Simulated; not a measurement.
The system is CuRhO2.

```xyz
4
Lattice="1.5375 0.8877 5.7217 -1.5375 0.8877 5.7217 0.0000 -1.7754 5.7217" Properties=species:S:1:pos:R:3 pbc="T T T"
Rh    0.0000    0.0000    8.5825
Cu    0.0000    0.0000    0.0000
O     0.0000    0.0000   15.2597
O     0.0000    0.0000    1.9053
```

| Item | Value |
| --- | --- |
| Program | unnamed code |
| Task | single point |
| Functional | PBE |
| Potentials or basis | built-in PAW |
| Cutoff | 420 eV (not typed: the program's choice for these potentials) |
| k mesh | 10 × 10 × 10 |
| Occupations | fermi-dirac, width 0.05 eV |
| Spin | no spin polarisation |

On this cell: pressure 6.7 GPa; largest force 1.495 eV/Å; band gap on the k mesh 0.77 eV, indirect (least direct gap 1.08 eV).

The same run follows on a disturbed copy (atoms moved at random, drawn with an rms of 0.05 Å):

```
Rh Cu O
1.0
     1.53750    0.88768    5.72167
    -1.53750    0.88768    5.72167
     0.00000   -1.77535    5.72167
Rh Cu O
1 1 2
Cartesian
  -0.0023 0.0246 8.6104
  0.0192 -0.0026 0.0531
  0.0581 -0.0008 15.2834
  -0.0318 -0.0549 1.9202
```

Question: What does the disturbed cell give?

Answer: The energy moves by +21.3 meV/atom; pressure 7.4 GPa; largest force 2.081 eV/Å; band gap on the k mesh 0.71 eV, indirect (least direct gap 1.00 eV).

Forces on the atoms (eV/Å):
```
Rh   0.375 -1.442 -0.086
Cu  -0.005 -0.121 -0.567
O   -0.926  0.380  1.824
O    0.557  1.183 -1.171
```

Stress tensor (GPa, compression positive):
```
11.97  3.25 -4.27
 3.25  8.26 -2.40
-4.27 -2.40  2.00
```

Caveats: forces of over 1 eV/Å show positions far from the minimum, so gaps and moduli don't describe the material at rest (some runs).

A k mesh can miss the band edges.

Timing: of two timed runs behind this (PBE single point; inputs of 4 atoms), the shorter needed 4.3 s of wall time and the longer 28 s, on 2 threads of Intel Xeon at 2.7 GHz. Launch command: `dft run input.yaml --threads 2 --pin off --max-ram 5120MiB --backend cpu --events-out ev --progress --plain --runs-dir out`. The hosts were shared with other jobs. The program was a development build.
